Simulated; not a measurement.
## Eu on a Sr site in SrMoO4: two starts of the same cell

All numbers are calculated (PBE+U (Eu 6 eV), collinear spin, no spin-orbit coupling; PAW set soft_2, 420 eV, k-mesh 2×2×2 shifted by half a step), not measured.

The host crystal:

```cif
data_structure
_symmetry_space_group_name_H-M 'P 1'
_symmetry_Int_Tables_number 1
_cell_length_a 7.2147
_cell_length_b 7.2147
_cell_length_c 7.2147
_cell_angle_alpha 135.516
_cell_angle_beta 135.516
_cell_angle_gamma 64.729
_cell_volume 181.79
loop_
_atom_site_label
_atom_site_type_symbol
_atom_site_fract_x
_atom_site_fract_y
_atom_site_fract_z
_atom_site_occupancy
Sr1 Sr 0.00000 0.00000 0.00000 1
Sr2 Sr 0.75000 0.25000 0.50000 1
Mo1 Mo 0.50000 0.50000 0.00000 1
Mo2 Mo 0.25000 0.75000 0.50000 1
O1 O 0.03561 0.43171 0.12836 1
O2 O 0.44664 0.34275 0.62836 1
O3 O 0.09275 0.96439 0.39610 1
O4 O 0.56829 0.69664 0.60390 1
O5 O 0.18171 0.55336 0.89610 1
O6 O 0.71439 0.81829 0.37164 1
O7 O 0.30336 0.90725 0.87164 1
O8 O 0.65725 0.28561 0.10390 1
```

The dopant sits at (0.000, 0.000, 0.000) in fractions of that cell, in a supercell of 24 atoms (matrix rows [[0,0,-1],[-1,-1,-1],[-1,1,0]]). It takes 1 of 4 such atoms, so the crystal is heavily doped. The two runs start Eu with different moments and its neighbours at different distances; then the atoms relax.

```
                                    start  starting moment on Eu (μB)  final moment along the start's (μB)  moment of the cell (μB)  4f electrons (Löwdin, with covalent weight)  nearest neighbours (Å)  gap on the mesh (eV)  carrier in a band of the host
 first (2.59 to 2.70 Å to the neighbours)                           7                                 6.78                     7.00                                          7.0     8 O at 2.61 to 2.65                  2.01                             no
second (2.51 to 2.55 Å to the neighbours)                           6                                 6.78                     7.00                                          7.0     8 O at 2.61 to 2.65                  2.02                             no
```

Question: Which start ends lower?

Answer: Neither: both end within 0.01 eV, with a moment that matches Eu2+ (4f7).

Caveats: open f or d shells may hold a state above the lowest; the supercell is small; one random start near the defect, so other minima are possible.

Time and hardware: 7 of the runs behind this needed 2 s to 3.9 min of wall time each (median 28 s), on 8 threads of Intel Xeon at 2.6 GHz (Ice Lake). Of these: PBE single point (24 atoms), 2 s; PBE cell relaxation (12 atoms), 24 s; PBE+U relaxation (3 runs, 24 atoms), 28 to 61 s each; PBE phonon run, 3.9 min. Launch command: `dft run input.yaml --threads 8 --pin off --max-ram 14336MiB --backend cpu --events-out ev --progress --plain --runs-dir out`. The times give a sense of scale, and aren't a controlled comparison. The machines were shared, and the program was a development build.
